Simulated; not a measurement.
WS2: the effect of functional

The system is WS2, a slab with vacuum.

```
W S
1.0
     3.22541    0.00000    0.00000
    -1.61270    2.79329    0.00000
     0.00000    0.00000   17.17364
W S
1 2
Direct
  0.00000 0.00000 0.00000
  0.33333 0.66667 0.09200
  0.33333 0.66667 0.90800
```

The cell isn't the ideal one: volume scaled by 1.04.

Alike in all runs:

```yaml
Program: an electronic-structure code
Task: single point
Potentials_or_basis: all-electron LAPW, scalar-relativistic
Basis_error_allowed: 0.002 eV/atom
k_mesh: 10 × 10 × 2
Occupations: fermi-dirac, width 0.05 eV
Spin: no spin polarisation
```

| functional | cutoff | gap on the mesh (eV) | largest force (eV/Å) |
| --- | --- | --- | --- |
| LDA | 251 eV (chosen from the basis error) | 1.87 | 1.04 |
| PBEsol | 251 eV (chosen from the basis error) | 1.88 | 0.78 |
| r2SCAN | 250 eV (chosen from the basis error) | ? | ? |

What does the run with functional r2SCAN give?

gap on the mesh 1.97 eV; largest force 0.70 eV/Å.

Caveats: spin-orbit coupling is left out, which moves the levels of the heavy elements.

A k mesh can miss the band edges.

Wall times with 3 atoms in the input: LDA single point, 29 s; r2SCAN single point, 37 s; PBEsol single point, 38 s. They ran on 2 threads of Arm Neoverse V1. Each time covers all that its run computed. The hosts were shared, and the program was a development build.
